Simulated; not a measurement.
input.yaml

```yaml
crystal:
  lattice:
    - [3.9322, 0.0, 0.0]
    - [0.0, 3.9322, 0.0]
    - [0.0, 0.0, 3.9322]
  atoms:
    - { symbol: Ti, position: [0.0, 0.0, 0.0] }
    - { symbol: Zn, position: [0.0, 0.5, 0.5] }
    - { symbol: Zn, position: [0.5, 0.0, 0.5] }
    - { symbol: Zn, position: [0.5, 0.5, 0.0] }
basis:
  ecutwfc: 420
kpoints:
  mp_grid: { grid: [4, 4, 4] }
hamiltonian:
  xc: pbesol
scf:
  occupations: { method: gaussian, width: 0.1 }
output:
  forces: true
  stress: true
  eigenvalues: true
```

Run as
```bash
dft run input.yaml --threads 1 --pin off --max-ram 2560MiB --backend cpu --events-out ev --progress --plain --runs-dir out
```

Theory: DFT PBEsol, scalar-relativistic, plane waves, PAW.

Abridged output:

```
Pseudopotentials: kind: paw
Pseudopotential: Ti, paw, valence charge 12, recommended cutoff 420 eV (normal)
Pseudopotential: Zn, paw, valence charge 12, recommended cutoff 420 eV (normal)
Functional definition: PBEsol
Crystal: 4 atoms, lattice volume = 60.800 Å³
Basis set: ecut = 420 eV, 1213 PW (Γ), exchange–correlation on 54×54×54 points (8 copies of the dense FFT grid, shifted against one another)
Bands: 29, of which v1, the nominal top of the filled ones, is band 24 counted from 1 (23 counted from 0)
Symmetry: 48 space group operations
Space group: Pm-3m (ITA 221), of the structure as read, at distance tolerance 3.9e-5 Å
k-points: 10 of 64
Initial density: superposition of atomic densities (neutral atoms: chi_scale 0, normalization atom), corrected by the library's trained network
Initial wavefunctions: pseudopotential atomic-orbital guess
Functional: x = pbesol(κ = 0.804, μ = 0.12345679), c = pbesol(β = 0.046)
SCF iter   1: F=—  HF=-12317.309876 eV  |F-HF|=—  |Δ(HF+E_count)|=         —  Δρ=9.84e-3  dr2=7.24e-2  ethr=1.77e-3  ⟨swp⟩=5.9  Hψ=1291  notcnv=0
SCF iter   2: F=—  HF=-12317.298950 eV  |F-HF|=—  |Δ(HF+E_count)|=   1.09e-2  Δρ=4.00e-3  dr2=1.62e-2  ethr=1.51e-4  ⟨swp⟩=2.2  Hψ=442  notcnv=0  defer=1
SCF iter   3: F=—  HF=-12317.296830 eV  |F-HF|=—  |Δ(HF+E_count)|=   2.12e-3  Δρ=1.79e-3  dr2=1.19e-3  ethr=3.37e-5  ⟨swp⟩=2.5  Hψ=500  notcnv=0  defer=1
SCF iter   4: F=—  HF=-12317.296202 eV  |F-HF|=—  |Δ(HF+E_count)|=   6.28e-4  Δρ=3.59e-4  dr2=5.40e-5  ethr=2.47e-6  ⟨swp⟩=2.0  Hψ=471  notcnv=0  defer=1
SCF iter   5: F=—  HF=-12317.296164 eV  |F-HF|=—  |Δ(HF+E_count)|=   3.78e-5  Δρ=1.25e-4  dr2=5.96e-6  ethr=1.12e-7  ⟨swp⟩=2.0  Hψ=525  notcnv=0  defer=1
SCF iter   6: F=—  HF=-12317.296163 eV  |F-HF|=—  |Δ(HF+E_count)|=   9.41e-7  Δρ=3.37e-5  dr2=4.92e-7  ethr=1.24e-8  ⟨swp⟩=2.0  Hψ=476  notcnv=0  defer=1
SCF iter   7: F=-12317.296163 eV  HF=-12317.296163 eV  |F-HF|=2.32e-8  |Δ(HF+E_count)|=   2.39e-7  Δρ=6.48e-6  dr2=4.02e-8  ethr=2.08e-10  ⟨swp⟩=6.9  Hψ=1270  notcnv=0
SCF 1 converged in 7 iterations: F = -12317.296163 eV  dr2 = 4.02e-8
SCF converged after 7 iterations
Free energy (F): -12317.296163 eV
Harris-Foulkes:  -12317.296163 eV  (|F-HF|=2.32e-8)
Internal energy: -12317.262556 eV  (E = F + TS)
E sigma→0 (E₀):  -12317.279360 eV
Entropy (-TS):   -0.033607 eV (-8.402 meV/atom)
Fermi energy:    11.542140 eV
--- Per-component energies (eV) ---
  E_band       = 10.007350
  E_kinetic    = 665.985966
  E_local      = -5328.046441  (includes V_loc(G=0)·N_el)
  E_nonlocal   = 1841.580018
  E_hartree    = 2224.940713
  E_xc         = -506.814962
  E_vxc        = -282.835918  (∫ρ·V_xc dr)
  E_paw        = -6382.009835  (= ΣΔE_a)
  E_vpaw       = -1336.563639  (= ΣTr[D̂ρ^β])
  E_aug_tail   = -0.000984  (compensation charges beyond the density's cutoff)
  E_ewald      = -4835.428480
  E_core_change = 2.531449  (= ΣΔE_core)
  E_smearing   = -0.033607  (= −TS)
--- Forces (eV/Å), atoms counted from 1 ---
  atom   1  Ti     0.00000000     0.00000000     0.00000000
  atom   2  Zn     0.00000000     0.00000000     0.00000000
  atom   3  Zn     0.00000000     0.00000000     0.00000000
  atom   4  Zn     0.00000000     0.00000000     0.00000000
--- Stress (GPa, compression-positive) ---
       -5.514564       0.000000       0.000000
        0.000000      -5.514564       0.000000
        0.000000       0.000000      -5.514564
  P = ⅓ Tr σ = -5.5146 GPa (-55.146 kbar)
--- Band table (eV; the first three rows and the last of 10) ---
  k-point 0: bands = ["-44.9075", "-21.2769", "-21.2769", "-21.2769", "2.3291", "3.9475", "4.1044", "4.1044", "4.1044", "4.1653", "4.1653", "4.7822", "4.7822", "4.7822", "5.0338", "5.0338", "5.2460", "5.3032", "5.3032", "5.3032", "10.8342", "10.8342", "11.7638", "11.7638", "11.7638", "13.1045", "13.1045", "13.1045", "16.8755"]
  k-point 1: bands = ["-44.9071", "-21.2869", "-21.2765", "-21.2765", "2.9457", "4.0853", "4.1654", "4.2264", "4.2264", "4.2423", "4.3333", "4.7263", "4.7928", "4.7928", "4.9487", "5.0353", "5.0916", "5.0916", "5.1610", "5.3033", "8.1868", "10.9982", "11.4356", "11.4356", "12.6435", "13.0989", "13.9867", "13.9867", "15.8988"]
  k-point 2: bands = ["-44.9067", "-21.2969", "-21.2761", "-21.2761", "3.9074", "4.2428", "4.2508", "4.4937", "4.4937", "4.5272", "4.5710", "4.6494", "4.6494", "4.6540", "4.8958", "4.8958", "4.9692", "5.0763", "5.2764", "5.3035", "5.5008", "11.1804", "11.1804", "11.2212", "13.0934", "13.1935", "14.9532", "15.6827", "15.6827"]
  k-point 9: bands = ["-44.9052", "-21.2915", "-21.2915", "-21.2915", "4.0115", "4.0115", "4.0115", "4.0918", "4.5659", "4.5659", "4.5659", "4.7910", "4.7910", "4.7910", "4.8980", "4.8980", "5.2429", "5.2429", "5.2429", "9.0847", "9.1451", "9.1451", "9.1451", "10.1390", "10.1390", "10.1390", "13.4595", "13.4595", "15.4279"]
```

Self-consistency was reached.

It took 2.1 s on 1 thread of Arm Neoverse V1, with other jobs on the host, peak memory 0.31 GiB.

The k mesh is coarse. Spin polarisation was left out, and a magnetic state may lie lower.